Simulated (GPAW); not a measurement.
# Ag (Fm-3m) in GPAW: settings compared, part 2 of 2

GPAW 26.7.0.

## (4) Equation of state, mBEEF

Input file run.py:

```python
from ase.eos import EquationOfState
from ase.io import Trajectory, read
from ase.units import GPa
from gpaw import GPAW, PW

atoms = read('Ag.cif')

traj = Trajectory('eos.traj', 'w')
volumes, energies = [], []
for x in [0.94, 0.96, 0.98, 1.0, 1.02, 1.04, 1.06]:
    a = atoms.copy()
    a.set_cell(atoms.cell * x**(1 / 3), scale_atoms=True)
    calc = GPAW(mode=PW(600),
                xc='mBEEF',
                kpts={'size': (11, 11, 11), 'gamma': True},
                occupations={'name': 'fermi-dirac', 'width': 0.05},
                nbands=18,
                convergence={'density': 1e-05, 'energy': 1e-05},
                maxiter=150,
                txt=f'eos-{x:.2f}.txt')
    a.calc = calc
    energies.append(a.get_potential_energy(force_consistent=True))
    volumes.append(a.get_volume())
    p = -a.get_stress()[:3].mean() / GPa
    calc.write(f'eos-{x:.2f}.gpw')
    traj.write(a)
    print(f'{x:.2f} {volumes[-1]:10.4f} A^3 {energies[-1]:14.6f} eV {p:9.3f} GPa', flush=True)

v0, e0, B = EquationOfState(volumes, energies, eos='birchmurnaghan').fit()
print(f'V0 = {v0:.4f} A^3, E0 = {e0:.6f} eV, B0 = {B / GPa:.2f} GPa')
```

Input file Ag.cif:

```cif
data_Ag
_cell_length_a 2.88888475
_cell_length_b 2.88888475
_cell_length_c 2.88888475
_cell_angle_alpha 60.00000000
_cell_angle_beta 60.00000000
_cell_angle_gamma 60.00000000
_space_group_name_H-M_alt 'P1'
_space_group_name_Hall 'P 1'
_space_group_IT_number 1
loop_
_space_group_symop_operation_xyz
'x,y,z'
loop_
_atom_site_label
_atom_site_type_symbol
_atom_site_symmetry_multiplicity
_atom_site_Wyckoff_symbol
_atom_site_fract_x
_atom_site_fract_y
_atom_site_fract_z
_atom_site_occupancy
Ag1 Ag 1 a 0.0000000000 0.0000000000 0.0000000000 1
```

Potentials or basis: GPAW PAW data sets (gpaw-data 1.2.1), pw.

On the command line:

```console
OMP_NUM_THREADS=1 python run.py
```

Results (log left out):

| Quantity | Value |
| --- | --- |
| Equilibrium volume | 17.37 Å³/atom (rough: see the caveat) |
| Bulk modulus | 89 GPa (rough) |

Energy against volume, from the lowest point:
```tsv
volume (Å³/atom)	energy (meV/atom)
16.025	35.98
16.366	18.90
16.707	7.87
17.048	1.79
17.389	0.00
17.730	1.90
18.071	6.99
```

Caveat: the fit is doubtful: noisy points or a state that changes with volume; the PAW data sets were made with another functional, which shifts forces and pressure a little.

## (5) Band structure, PBE

Input file run.py:

```python
import spglib
from ase import Atoms
from ase.dft.bandgap import bandgap
from ase.io import read, write
from gpaw import GPAW

atoms = read('Ag.cif')
cell, positions, numbers = spglib.find_primitive(
    (atoms.cell[:], atoms.get_scaled_positions(), atoms.numbers), symprec=1e-4)
atoms = Atoms(numbers, cell=cell, scaled_positions=positions, pbc=True)

calc = GPAW(mode='lcao',
            h=0.2,
            basis='dz(dzp)',
            xc='PBE',
            kpts={'size': (11, 11, 11), 'gamma': True},
            occupations={'name': 'fermi-dirac', 'width': 0.05},
            convergence={'density': 1e-05, 'energy': 1e-05},
            maxiter=150,
            txt='gpaw.txt')
atoms.calc = calc
energy = atoms.get_potential_energy()
forces = atoms.get_forces()
calc.write('gs.gpw')
write('result.traj', atoms)
print(f'Energy: {energy:.6f} eV')
print('Forces (eV/A):')
print(forces.round(4))
print('Fermi level:', round(calc.get_fermi_level(), 4), 'eV')
print(f'Gap: {bandgap(calc)[0]:.4f} eV, direct: {bandgap(calc, direct=True)[0]:.4f} eV')

path = atoms.cell.bandpath('GXWKGLUWLK,UX', npoints=100, eps=1e-4)
bs_calc = calc.fixed_density(kpts=path, symmetry='off', txt='bands.txt')
bs = bs_calc.band_structure()
bs.write('bs.json')
print(f'Gap on the path: {bandgap(bs_calc)[0]:.4f} eV')
```

Input file Ag.cif:

```cif
data_Ag
_cell_length_a 4.08550000
_cell_length_b 4.08550000
_cell_length_c 4.08550000
_cell_angle_alpha 90.00000000
_cell_angle_beta 90.00000000
_cell_angle_gamma 90.00000000
_space_group_name_H-M_alt 'Fm-3m'
_space_group_name_Hall '-F 4 2 3'
_space_group_IT_number 225
loop_
_space_group_symop_operation_xyz
'x,y,z'
'-x,-y,-z'
'-y,x,z'
'y,-x,-z'
'-x,-y,z'
'x,y,-z'
'y,-x,z'
'-y,x,-z'
'x,-y,-z'
'-x,y,z'
'-y,-x,-z'
'y,x,z'
'-x,y,-z'
'x,-y,z'
'y,x,-z'
'-y,-x,z'
'z,x,y'
'-z,-x,-y'
'z,-y,x'
'-z,y,-x'
'z,-x,-y'
'-z,x,y'
'z,y,-x'
'-z,-y,x'
'-z,x,-y'
'z,-x,y'
'-z,-y,-x'
'z,y,x'
'-z,-x,y'
'z,x,-y'
'-z,y,x'
'z,-y,-x'
'y,z,x'
'-y,-z,-x'
'x,z,-y'
'-x,-z,y'
'-y,z,-x'
'y,-z,x'
'-x,z,y'
'x,-z,-y'
'-y,-z,x'
'y,z,-x'
'-x,-z,-y'
'x,z,y'
'y,-z,-x'
'-y,z,x'
'x,-z,y'
'-x,z,-y'
'x,y+1/2,z+1/2'
'-x,-y+1/2,-z+1/2'
'-y,x+1/2,z+1/2'
[... 62 lines left out ...]
'-z+1/2,-x,-y+1/2'
'z+1/2,-y,x+1/2'
'-z+1/2,y,-x+1/2'
'z+1/2,-x,-y+1/2'
'-z+1/2,x,y+1/2'
'z+1/2,y,-x+1/2'
'-z+1/2,-y,x+1/2'
'-z+1/2,x,-y+1/2'
'z+1/2,-x,y+1/2'
'-z+1/2,-y,-x+1/2'
'z+1/2,y,x+1/2'
'-z+1/2,-x,y+1/2'
'z+1/2,x,-y+1/2'
'-z+1/2,y,x+1/2'
'z+1/2,-y,-x+1/2'
'y+1/2,z,x+1/2'
'-y+1/2,-z,-x+1/2'
'x+1/2,z,-y+1/2'
'-x+1/2,-z,y+1/2'
'-y+1/2,z,-x+1/2'
'y+1/2,-z,x+1/2'
'-x+1/2,z,y+1/2'
'x+1/2,-z,-y+1/2'
'-y+1/2,-z,x+1/2'
'y+1/2,z,-x+1/2'
'-x+1/2,-z,-y+1/2'
'x+1/2,z,y+1/2'
'y+1/2,-z,-x+1/2'
'-y+1/2,z,x+1/2'
'x+1/2,-z,y+1/2'
'-x+1/2,z,-y+1/2'
'x+1/2,y+1/2,z'
'-x+1/2,-y+1/2,-z'
'-y+1/2,x+1/2,z'
'y+1/2,-x+1/2,-z'
'-x+1/2,-y+1/2,z'
'x+1/2,y+1/2,-z'
'y+1/2,-x+1/2,z'
'-y+1/2,x+1/2,-z'
'x+1/2,-y+1/2,-z'
'-x+1/2,y+1/2,z'
'-y+1/2,-x+1/2,-z'
'y+1/2,x+1/2,z'
'-x+1/2,y+1/2,-z'
'x+1/2,-y+1/2,z'
'y+1/2,x+1/2,-z'
'-y+1/2,-x+1/2,z'
'z+1/2,x+1/2,y'
'-z+1/2,-x+1/2,-y'
'z+1/2,-y+1/2,x'
'-z+1/2,y+1/2,-x'
'z+1/2,-x+1/2,-y'
'-z+1/2,x+1/2,y'
'z+1/2,y+1/2,-x'
'-z+1/2,-y+1/2,x'
'-z+1/2,x+1/2,-y'
'z+1/2,-x+1/2,y'
'-z+1/2,-y+1/2,-x'
'z+1/2,y+1/2,x'
'-z+1/2,-x+1/2,y'
'z+1/2,x+1/2,-y'
'-z+1/2,y+1/2,x'
'z+1/2,-y+1/2,-x'
'y+1/2,z+1/2,x'
'-y+1/2,-z+1/2,-x'
'x+1/2,z+1/2,-y'
'-x+1/2,-z+1/2,y'
'-y+1/2,z+1/2,-x'
'y+1/2,-z+1/2,x'
'-x+1/2,z+1/2,y'
'x+1/2,-z+1/2,-y'
'-y+1/2,-z+1/2,x'
'y+1/2,z+1/2,-x'
'-x+1/2,-z+1/2,-y'
'x+1/2,z+1/2,y'
'y+1/2,-z+1/2,-x'
'-y+1/2,z+1/2,x'
'x+1/2,-z+1/2,y'
'-x+1/2,z+1/2,-y'
loop_
_atom_site_label
_atom_site_type_symbol
_atom_site_symmetry_multiplicity
_atom_site_Wyckoff_symbol
_atom_site_fract_x
_atom_site_fract_y
_atom_site_fract_z
_atom_site_occupancy
Ag1 Ag 4 a 0.0000000000 0.0000000000 0.0000000000 1
```

Potentials or basis: GPAW PAW data sets (gpaw-data 1.2.1), lcao:dz(dzp).

On the command line:

```console
OMP_NUM_THREADS=1 python run.py
```

The run converged, but some of its settings lie outside the range that counts as converged, so its numbers aren't taken as properties of the crystal.

What came out:

* Free energy: -2.4907 eV
* Band gap along the path: none (metal or under the smearing width)

Caveat: the real-space grid adds noise to forces; the basis of atomic orbitals isn't converged, which shifts pressures, moduli and gaps.
